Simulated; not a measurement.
Ta2O5:

```
CELL_PARAMETERS angstrom
3.67700 0.00000 0.00000
0.00000 3.89700 0.00000
0.00000 0.00000 6.21700
ATOMIC_POSITIONS crystal
Ta 0.00000 0.00000 0.00000
Ta 0.50000 0.00000 0.50000
O 0.00000 0.50000 0.00000
O 0.50000 0.00000 0.00000
O 0.50000 0.50000 0.50000
O 0.00000 0.00000 0.68100
O 0.00000 0.00000 0.31900
```

* Program: an electronic-structure code
* Task: relaxation of cell and atoms
* Functional: RPBE
* Dispersion: D4
* Potentials or basis: built-in PAW
* Cutoff: 420 eV (not typed: the program's choice for these potentials)
* k mesh: 7 × 7 × 5
* Occupations: fermi-dirac, width 0.05 eV
* Spin: no spin polarisation

At the start: volume 12.73 Å³/atom.

Question: How do energy, volume and symmetry change on relaxing?

Answer: It ends after 9 steps and the volume is 13.27 Å³/atom (+4.3 %); space group Pmmm (No. 47, to 0.05 Å).

Step by step:
```csv
step,energy change (eV),largest force (eV/Å),volume (Å³)
1,0.0000,0.7925,89.09
2,-0.1681,0.5870,92.75
3,-0.1799,0.0070,92.64
4,-0.1811,0.0012,92.63
5,-0.1810,0.0004,92.66
6,-0.2017,0.0008,92.66
7,-0.2016,0.0033,92.86
8,-0.2014,0.0004,92.90
9,-0.2023,0.0003,92.90
```

Final structure:
```cif
data_structure
_symmetry_space_group_name_H-M 'P 1'
_symmetry_Int_Tables_number 1
_cell_length_a 3.6871
_cell_length_b 3.8763
_cell_length_c 6.5002
_cell_angle_alpha 90.000
_cell_angle_beta 90.000
_cell_angle_gamma 90.000
_cell_volume 92.90
loop_
_atom_site_label
_atom_site_type_symbol
_atom_site_fract_x
_atom_site_fract_y
_atom_site_fract_z
_atom_site_occupancy
Ta1 Ta 0.00000 0.00000 0.00000 1
Ta2 Ta 0.50000 0.00000 0.50000 1
O1 O 0.00000 0.50000 0.00000 1
O2 O 0.50000 0.00000 0.00000 1
O3 O 0.50000 0.50000 0.50000 1
O4 O 0.00000 0.00000 0.67982 1
O5 O 0.00000 0.00000 0.32018 1
```

Caveat: the plane-wave basis is chosen anew once the cell has moved, so the energies of steps on either side of that aren't comparable; the pressure holds a Pulay correction of +0.6 GPa for the finite cutoff; the PAW data sets come from PBE, with cores solved anew for the run's functional, which leaves a small shift of forces and pressure.

The RPBE+D4 cell relaxation behind this (7 atoms in its input) took 16 s of wall time on 4 threads of Intel Xeon Platinum 8488C (Sapphire Rapids), with a peak memory of 0.54 GiB. The command was `dft run input.yaml --threads 4 --pin off --max-ram 11264MiB --backend cpu --events-out ev --progress --plain --runs-dir out`. The host was shared, and the program was a development build.
